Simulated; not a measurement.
**F interstitial in ZrS₂**

Theory: DFT PBE, scalar-relativistic, plane waves, PAW. Settings: 420 eV cutoff, 2×2×2 k-mesh, shifted by half a step, Gaussian smearing of 0.01 eV, collinear spin in charge 0 alone.

Host crystal, relaxed:

```cif
data_structure
_symmetry_space_group_name_H-M 'P 1'
_symmetry_Int_Tables_number 1
_cell_length_a 3.6852
_cell_length_b 3.6852
_cell_length_c 6.7579
_cell_angle_alpha 90.000
_cell_angle_beta 90.000
_cell_angle_gamma 120.000
_cell_volume 79.48
loop_
_atom_site_label
_atom_site_type_symbol
_atom_site_fract_x
_atom_site_fract_y
_atom_site_fract_z
_atom_site_occupancy
Zr1 Zr 0.00000 0.00000 0.00000 1
S1 S 0.66667 0.33333 0.78568 1
S2 S 0.33333 0.66667 0.21432 1
```

Supercell of 27 atoms, rows in host cell vectors: -2 -1 -1; 1 2 -1; 1 -1 -1. Atoms relax at the host's cell from a start displaced at random by 0.06 Å near the defect, so other minima may exist. The cell is small, so energies carry finite-size errors of tenths of an eV. The host's Kohn–Sham gap is 1.14 eV.

Starting moments were lost in some runs.

Defect: F interstitial at (0.000, 0.000, 0.500) of the host cell, charge 0.

Give the relaxed supercell.

```
CELL_PARAMETERS angstrom
-5.52781 -3.19148 -6.75791
0.00000 6.38297 -6.75791
5.52781 -3.19148 -6.75791
ATOMIC_POSITIONS crystal
Zr 0.66520 0.99797 0.33128
Zr 0.66520 0.33169 0.99759
Zr 0.33130 0.99798 0.66509
Zr 0.70669 0.70705 0.70667
Zr 0.33028 0.33061 0.33019
Zr 0.99018 0.99052 0.99012
Zr 0.33131 0.66553 0.99759
Zr 0.99763 0.33162 0.66509
Zr 0.99769 0.66554 0.33130
S 0.17525 0.85264 0.17519
S 0.17529 0.17559 0.85218
S 0.87427 0.87461 0.48215
S 0.18395 0.51234 0.51201
S 0.85231 0.17558 0.17518
S 0.48212 0.87468 0.87418
S 0.87433 0.48249 0.87417
S 0.51203 0.18429 0.51197
S 0.51203 0.51238 0.18387
S 0.48324 0.14760 0.14720
S 0.50941 0.50978 0.80636
S 0.14724 0.14759 0.48316
S 0.50937 0.80675 0.50927
S 0.14724 0.48360 0.14721
S 0.80968 0.15155 0.80960
S 0.15122 0.81002 0.80959
S 0.80645 0.50968 0.50924
S 0.80970 0.81000 0.15118
F 0.80269 0.80311 0.80290
```
Around the defect: 1 Zr at 1.95 Å, 1 S at 2.77 Å, 2 S at 2.78 Å, 3 S at 3.28 Å. The run ended with a moment of 0.00 μB, which may not be the ground spin state.

Wall-clock times, where recorded: PBE single point (27 atoms), 9.1 s on 4 threads of Arm Neoverse V1; PBE relaxation (2 runs, 28 atoms), 99 s to 13 min each on 4 threads of AMD EPYC 7R43 (Zen 3). Launch command: `dft run input.yaml --threads 4 --pin off --max-ram 10240MiB --backend cpu --events-out ev --progress --plain --runs-dir out`. The times give a sense of scale, and aren't a controlled comparison. The machines were shared, so the times are rough. The program was a development build.
